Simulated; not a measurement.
# How far is PAW off for CuI?

```
CELL_PARAMETERS angstrom
4.31000 -0.04310 -0.04310
-2.19233 3.75412 -0.01578
-0.07090 -0.07090 7.09000
ATOMIC_POSITIONS crystal
Cu 0.33333 0.66667 0.00000
Cu 0.66667 0.33333 0.50000
I 0.33333 0.66667 0.38500
I 0.66667 0.33333 0.88500
```

Atoms are numbered in the order listed.

Conventional cell: a = 4.273 Å, b = 4.310 Å, c = 7.091 Å, α = 88.86°, β = 88.43°, γ = 60.86°. Cu (atom 1) has 4 I at 2.58 to 2.73 Å as nearest neighbours. Cu (atom 2) has 4 I at 2.60 to 2.73 Å as nearest neighbours. Around I (atom 3) lie 4 Cu at 2.60 to 2.73 Å. I (atom 4) has 4 Cu at 2.58 to 2.73 Å as nearest neighbours.

The cell comes from COD entry 9008867, which wasn't checked; take it as a given geometry. The listed cell was then made from it by scaling, straining or moving an atom.

No spin–orbit coupling, which matters for the heavy atoms here.

Methods: DFT, PBEsol, PAW with the program's default frozen-core files, scalar-relativistic; DFT, PBEsol, all-electron LAPW, scalar-relativistic.

For PAW: a Γ-centred 11×11×6 k mesh, Fermi–Dirac smearing of 0.03 eV, cutoff 420 eV, no spin polarisation; the PAW files were made with PBE, and the program remakes their frozen cores for this functional. LAPW targets a basis error of 1 meV/atom. The runs share mesh, smearing and spin set-up. Plane-wave (PAW) pressures include the program's estimate of the Pulay term.

Stress and pressure are positive in compression.

The change that made this cell: equal xy, yz and zx engineering shear strains of -2 %.

PAW results:

```tsv
quantity	PAW
pressure (GPa)	-3.17
stress xx (GPa)	-2.94
stress zz (GPa)	-3.63
stress yz (GPa)	0.32
stress xz (GPa)	0.32
stress xy (GPa)	0.52
force on Cu1, z (eV/Å)	0.130
force on Cu2, z (eV/Å)	0.126
force on I3, z (eV/Å)	-0.124
force on I4, z (eV/Å)	-0.132
band gap (eV)	0.972
```

Q: What does full-potential LAPW give for the same quantities?

A: 
| quantity | LAPW |
| --- | --- |
| pressure (GPa) | -3.16 |
| stress xx (GPa) | -2.93 |
| stress zz (GPa) | -3.62 |
| stress yz (GPa) | 0.32 |
| stress xz (GPa) | 0.32 |
| stress xy (GPa) | 0.52 |
| force on Cu1, z (eV/Å) | 0.130 |
| force on Cu2, z (eV/Å) | 0.126 |
| force on I3, z (eV/Å) | -0.123 |
| force on I4, z (eV/Å) | -0.132 |
| band gap (eV) | 0.973 |

Cost: of two timed runs behind this (inputs of 4 atoms), the shorter took 83 s of wall time and the longer 9.2 min, on one thread of Intel Xeon 6975P-C (Granite Rapids). Launch command: `dft run input.yaml --threads 1 --pin off --max-ram 6144MiB --backend cpu --events-out ev --progress --plain --runs-dir out`. The hosts were shared, so the times are rough. The program was a development build.
